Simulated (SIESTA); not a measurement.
Crystal: InP.

```xyz
4
Lattice="4.1681 0.0000 0.0000 -2.0841 3.6097 0.0000 0.0000 0.0000 6.8400" Properties=species:S:1:pos:R:3 pbc="T T T"
In    0.0000    2.4065    0.0013
In    2.0841    1.2032    3.4213
P     0.0000    2.4065    2.5637
P     2.0841    1.2032    5.9837
```

Measurements of this composition are mostly on another form, of space group No. 216.

Base run:

```yaml
Program: SIESTA 5.4.2
Functional: PBEsol
Potentials_or_basis: PseudoDojo 0.4 standard (PBEsol files)
Basis: DZP (energy shift 0.003 Ry; two zetas on semicore shells)
Grid_cutoff: 500 Ry
Energy_shift: 0.003 Ry
k_mesh: 7 × 7 × 4
Occupations: fermi-dirac, width 0.05 eV
Spin: no spin polarisation
```

Its results: band gap on the k mesh 0.65 eV, direct; pressure -0.5 GPa.

Question: The run is repeated on the same cell with these changes: functional from PBEsol to LDA; potentials or basis from PseudoDojo 0.4 standard (PBEsol files) to PseudoDojo 0.4 standard (LDA files). What comes out?

Answer: Band gap on the k mesh 0.52 eV, direct; pressure -2.4 GPa.

Caveats: spin-orbit coupling is left out, which moves the levels of the heavy elements; the basis of atomic orbitals isn't converged, which shifts pressures, moduli and gaps.

Wall times with 4 atoms in the input: LDA band structure, 45 s; PBEsol band structure, 46 s. They ran on one thread of Intel Xeon 6975P-C (Granite Rapids). Launch command of the longer: `siesta < InP.fdf > InP.out 2>&1`. Each time covers all that its run computed. The hosts were shared with other jobs.
